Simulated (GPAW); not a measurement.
# FeSi2 (Linzhiite) (P4/mmm) in GPAW: further runs

The runs below take FeSi2 (Linzhiite) through single point, relaxation of cell and atoms, with RPBE, SCAN, PBEsol, OLYP+D4.

All numbers are computed with GPAW 26.7.0; they aren't measurements. Logs are shortened: lines on timing, memory, paths and dates and some standing lists are left out, and cuts for length are marked. The log counts tension as positive stress, the text compression.

### Step 1. The structure

The structure is tetragonal, space group P4/mmm (No. 123). The conventional cell has a = 2.684 Å, b = 2.684 Å, c = 5.128 Å, α = 90.00°, β = 90.00°, γ = 90.00°. Fe (site symmetry 4/mmm) has 8 Si at 2.35 Å and 4 Fe at 2.68 Å as nearest neighbours. Si (site symmetry 4mm) is surrounded by 4 Fe at 2.35 Å and 5 Si at 2.36 to 2.68 Å.

### Step 2. Single point, RPBE, collinear spin, ferromagnetic start

run.py

```python
from ase.dft.bandgap import bandgap
from ase.io import write
from ase.spacegroup import crystal
from ase.units import GPa
from gpaw import GPAW, PW

# Fe 1a
# Si 2h
atoms = crystal(['Fe', 'Si'],
                basis=[[0.0, 0.0, 0.0],
                       [0.5, 0.5, 0.73]],
                spacegroup=123, setting=1,  # P4/mmm
                cellpar=[2.684, 2.684, 5.128, 90.0, 90.0, 90.0],
                primitive_cell=True)
atoms.set_initial_magnetic_moments([4.0, 0.0, 0.0])

calc = GPAW(mode=PW(400),
            xc='RPBE',
            kpts={'size': (8, 8, 4), 'gamma': True},
            occupations={'name': 'fermi-dirac', 'width': 0.05},
            nbands=19,
            maxiter=120,
            txt='gpaw.txt')
atoms.calc = calc
energy = atoms.get_potential_energy()
forces = atoms.get_forces()
stress = atoms.get_stress()
calc.write('gs.gpw')
write('result.traj', atoms)
print(f'Energy: {energy:.6f} eV')
print('Forces (eV/A):')
print(forces.round(4))
print('Stress (GPa):', (stress / GPa).round(3))
print('Moments:', calc.get_magnetic_moments().round(3))
print('Fermi level:', round(calc.get_fermi_level(), 4), 'eV')
print(f'Gap: {bandgap(calc)[0]:.4f} eV, direct: {bandgap(calc, direct=True)[0]:.4f} eV')
```

Potentials or basis: the program's PAW data sets (release 1.2.1) made for this functional, pw.

Run with:

```console
> OMP_NUM_THREADS=1 python run.py
```

gpaw.txt:

```text
__  _  _
 | _ |_)|_||  |
 |__||  | ||/\| - 26.7.0

Input parameters:
  mode=PW(ecut=400.0),
  kpts=MonkhorstPack(size=(8, 8, 4), gamma=True),
  maxiter=120,
  nbands=19,
  occupations=Occupations(name='fermi-dirac', width=0.05),
  xc=XC(name='RPBE')

Diagonalizing LCAO Hamiltonian
Converting LCAO to pw mode
   .------.
  /|      |
 * |      |
 | | Si   |
 | |      |
 | | Si   |
 | .------.
 |/      /
 Fe-----*

Atoms  # Å, Bohr magnetons
|   | symbol |        x |        y |        z |    initial magnetic moments |
|---|--------|----------|----------|----------|-----------------------------|
| 0 |     Fe | 0.000000 | 0.000000 | 0.000000 | ( 0.0000,  0.0000,  4.0000) |
| 1 |     Si | 1.342000 | 1.342000 | 3.743440 | ( 0.0000,  0.0000,  0.0000) |
| 2 |     Si | 1.342000 | 1.342000 | 1.384560 | ( 0.0000,  0.0000,  0.0000) |

Unit cell  # Å
| periodic |        x |        y |        z |  lengths |    angles |
|----------|----------|----------|----------|----------|-----------|
|      yes | 2.684000 | 0.000000 | 0.000000 | 2.684000 | 90.000000 |
|      yes | 0.000000 | 2.684000 | 0.000000 | 2.684000 | 90.000000 |
|      yes | 0.000000 | 0.000000 | 5.128000 | 5.128000 | 90.000000 |

Number of symmetries: 16
Symmetry operations  # r_c * U_cc + t_c -> r_c
|    | kind |            matrix            |
|----|------|------------------------------|
|  0 |  E   |  1, 0, 0,  0, 1, 0,  0, 0, 1 |
|  1 |  σ   |  1, 0, 0,  0, 1, 0,  0, 0,-1 |
|  2 |  σ   |  1, 0, 0,  0,-1, 0,  0, 0, 1 |
|  3 |  C2  |  1, 0, 0,  0,-1, 0,  0, 0,-1 |
|  4 |  σ   |  0, 1, 0,  1, 0, 0,  0, 0, 1 |
|  5 |  C2  |  0, 1, 0,  1, 0, 0,  0, 0,-1 |
|  6 |  C4  |  0, 1, 0, -1, 0, 0,  0, 0, 1 |
|  7 |  S4  |  0, 1, 0, -1, 0, 0,  0, 0,-1 |
|  8 |  C4  |  0,-1, 0,  1, 0, 0,  0, 0, 1 |
|  9 |  S4  |  0,-1, 0,  1, 0, 0,  0, 0,-1 |
| 10 |  σ   |  0,-1, 0, -1, 0, 0,  0, 0, 1 |
| 11 |  C2  |  0,-1, 0, -1, 0, 0,  0, 0,-1 |
| 12 |  σ   | -1, 0, 0,  0, 1, 0,  0, 0, 1 |
| 13 |  C2  | -1, 0, 0,  0, 1, 0,  0, 0,-1 |
| 14 |  C2  | -1, 0, 0,  0,-1, 0,  0, 0, 1 |
| 15 |  i   | -1, 0, 0,  0,-1, 0,  0, 0,-1 |

BZ-sampling:
  Number of BZ points: 256
  Number of IBZ points: 45

  Monkhorst-Pack size: [8, 8, 4]
  Monkhorst-Pack shift: [0.0625, 0.0625, 0.125]

K-points  # in reciprocal-cell coordinates
|     |                                coordinates |     weight |
|-----|--------------------------------------------|------------|
|   0 | (  0.00000000,   0.00000000,   0.00000000) | 0.00390625 |
|   1 | (  0.00000000,   0.00000000,   0.25000000) | 0.00781250 |
|   2 | (  0.00000000,   0.00000000,   0.50000000) | 0.00390625 |
|   3 | (  0.12500000,   0.00000000,   0.00000000) | 0.01562500 |
|   4 | (  0.12500000,   0.00000000,   0.25000000) | 0.03125000 |
|   5 | (  0.12500000,   0.00000000,   0.50000000) | 0.01562500 |
|   6 | (  0.12500000,   0.12500000,   0.00000000) | 0.01562500 |
|   7 | (  0.12500000,   0.12500000,   0.25000000) | 0.03125000 |
|   8 | (  0.12500000,   0.12500000,   0.50000000) | 0.01562500 |
|   9 | (  0.25000000,   0.00000000,   0.00000000) | 0.01562500 |
| ... |                                            |            |
|  44 | (  0.50000000,   0.50000000,   0.50000000) | 0.00390625 |

Plane wave coefficients: 687
Cutoff: 400.0 eV

Spin-components: 2 (collinear spins)
Bands:           19
Projectors:      16
Spin-degeneracy: 1
Datatype:        complex128

Parallelization:
  kpt:    1
  domain: 1
  band:   1

Density:
  Valence electrons: 16.0
  Components: 2
  Grid points: [14 14 24]
  Charge: 0.0  # |e|

Potential:
  Grid points: [14 14 24]

species:
  Fe:
    name:    Iron
    Z:       26.0
    valence: 8
    core:    18
    charge:  0.0  # [|e|]
    compensation charges:
      type: gauss
      rc: 0.33  # [Å]
      lmax: 2
    cutoffs:
      filter: 2.06  # [Å]
      core: 2.67  # [Å]
    projectors
    | kind |    occ | energy [eV] | rcut [Å] |
    |------|--------|-------------|----------|
    |   4s |  2.000 |      -5.218 |    1.164 |
    |   4p |  0.000 |      -1.321 |    1.058 |
    |   3d |  6.000 |      -7.447 |    1.058 |
    |    s |        |      21.993 |    1.164 |
    |    p |        |      25.890 |    1.058 |
    |    d |        |      19.764 |    1.058 |

    Using partial waves for Fe as LCAO basis

  Si:
    name:    Silicon
    Z:       14.0
    valence: 4
    core:    10
    charge:  0.0  # [|e|]
    compensation charges:
      type: gauss
      rc: 0.33  # [Å]
      lmax: 2
    cutoffs:
      filter: 1.86  # [Å]
      core: 2.06  # [Å]
    projectors
    | kind |    occ | energy [eV] | rcut [Å] |
    |------|--------|-------------|----------|
    |   3s |  2.000 |     -10.793 |    1.058 |
    |   3p |  2.000 |      -4.075 |    1.058 |
    |    s |        |      16.418 |    1.058 |
    |    p |        |      23.136 |    1.058 |
    |    d |        |       0.000 |    1.058 |

    Using partial waves for Si as LCAO basis

Reference energy: -50404.192275  # eV

eigensolver:
  PPCG
  Converge bands: occupied
  niter=2

density mixing:
  MSR1-Mixer
  Pratt-step length: 0.05
  Maximum mixing coefficient: 0.75
  Old densities: 10
  SVD Regularization: 0.005
  Good broyden scale: 1.0
  Trust region scale: 1.0
  Backstep threshold: 4.0
  History deletion threshold: 6.0
  Fourier metric: weight=20.0, sigma=0.015

occupation numbers:
  Fermi-Dirac:
    width: 0.0500  # eV

poisson solver:
  ecut: 3200.0  # eV

xc functional:
  name: RPBE with 2 nearest neighbor stencil

convergence criteria:
- Maximum [total energy] change in last 3 cyles: 0.0005 eV / valence electron
- Maximum integral of absolute [dens]ity change: 0.0001 electrons / valence electron
- Maximum integral of absolute [eigenst]ate change: 4e-08 eV^2 / valence electron
maximum number of iterations: 120

SCF iterations
|iter     | |      energy | eigst |  dens |  magmom |
|---------|-|-------------|-------|-------|---------|
|iter:   1| |  -18.398223 | +0.50 |       |  +4.0098|
|iter:   2| |  -18.163971 | -1.67 | -0.54 |  +3.8768|
|iter:   3| |  -18.683150 | -2.13 | -0.61 |  +2.9959|
|iter:   4| |  -19.048340 | -2.11 | -0.74 |  +1.7352|
|iter:   5| |  -19.353353 | -2.23 | -1.10 |  +0.5734|
|iter:   6| |  -19.415997 | -3.17 | -1.26 |  +0.2091|
|iter:   7| |  -19.453901 | -3.07 | -1.41 |  +0.1480|
|iter:   8| |  -19.460022 | -3.80 | -1.85 |  +0.1503|
|iter:   9| |  -19.461714c| -4.15 | -2.24 |  +0.1371|
|iter:  10| |  -19.461873c| -5.19 | -2.88 |  +0.1217|
|iter:  11| |  -19.461844c| -4.89 | -3.09 |  +0.0974|
|iter:  12| |  -19.461802c| -6.01 | -3.41 |  +0.0878|
|iter:  13| |  -19.461726c| -6.04 | -3.74 |  +0.0800|
|iter:  14| |  -19.461706c| -7.02 | -3.86 |  +0.0763|
|iter:  15| |  -19.461700c| -8.03c| -4.73c|  +0.0757|

Converged in 15 steps
Energy contributions relative to reference atoms: (reference = -50404.192275)

Energy contributions:
  Kinetic:          21.387063
  Coulomb:         -15.356082
  Zero:              0.320628
  External:          0.000000
  Xc:              -25.808383
  Entropy:          -0.009851
  Spinorbit:         0.000000
  ----------------------------
  Free energy:     -19.466626
  Extrapolated:    -19.461700

dipole moment: (-6.529043, -6.529043, -12.474266)  # |e|*Ang

Total magnetic moment: (0.000000, 0.000000, 0.075730)

Local magnetic moments
|        x |        y |         z |
|----------|----------|-----------|
| 0.000000 | 0.000000 |  0.081296 |  # Fe   0
| 0.000000 | 0.000000 | -0.001877 |  # Si   1
| 0.000000 | 0.000000 | -0.001877 |  # Si   2

Fermi level: 10.854
Eigenvalues  # (at kpt = [0.000, 0.000, 0.000])
| band index |      eig [eV] | occ [0-1] |      eig [eV] | occ [0-1] |
|------------|---------------|-----------|---------------|-----------|
|          0 |        -3.141 |     1.000 |        -3.142 |     1.000 |
|          1 |         1.613 |     1.000 |         1.607 |     1.000 |
|          2 |         2.861 |     1.000 |         2.870 |     1.000 |
|          3 |         7.234 |     1.000 |         7.368 |     1.000 |
|          4 |         9.195 |     1.000 |         9.265 |     1.000 |
|          5 |         9.348 |     1.000 |         9.396 |     1.000 |
[... 8 lines left out ...]
|         14 |        20.527 |     0.000 |        20.532 |     0.000 |
|         15 |        20.527 |     0.000 |        20.532 |     0.000 |
|        ... |               |           |               |           |
|         18 |        24.990 |     0.000 |        24.995 |     0.000 |

No gap
No difference between direct/indirect transitions

Forces  # eV/Ang
|       x |       y |        z |
|---------|---------|----------|
| 0.00000 | 0.00000 |  0.00000 |  # Fe   0
| 0.00000 | 0.00000 | -0.74882 |  # Si   1
| 0.00000 | 0.00000 |  0.74882 |  # Si   2

Stress tensor  # eV/Ang^3
|         x |         y |         z |
|-----------|-----------|-----------|
| -0.048333 |  0.000000 |  0.000000 |
|  0.000000 | -0.048333 |  0.000000 |
|  0.000000 |  0.000000 | -0.038377 |

# Writing to gs.gpw (mode='')
```

It took 28 s on 1 thread of Arm Neoverse V2, shared host; peak memory 0.15 GiB.

These settings aren't checked as converged: the numbers below hold their error.

What came out:

```
Free energy            : -19.4666 eV
Pressure               : 7.2 GPa
Largest force          : 0.749 eV/Å
Band gap on the k mesh : none (metal or under the smearing width)
Net moment             : 0.08 μB per cell
Site moments           : Fe +0.08; Si -0.00 μB
```

Caveat: the cutoff is short for stress and forces, so pressures can be off by a GPa or more; the moment fell far below its start of 4 μB, so a state of higher moment may lie lower in energy.

(Part 1 of 2 ends here.)
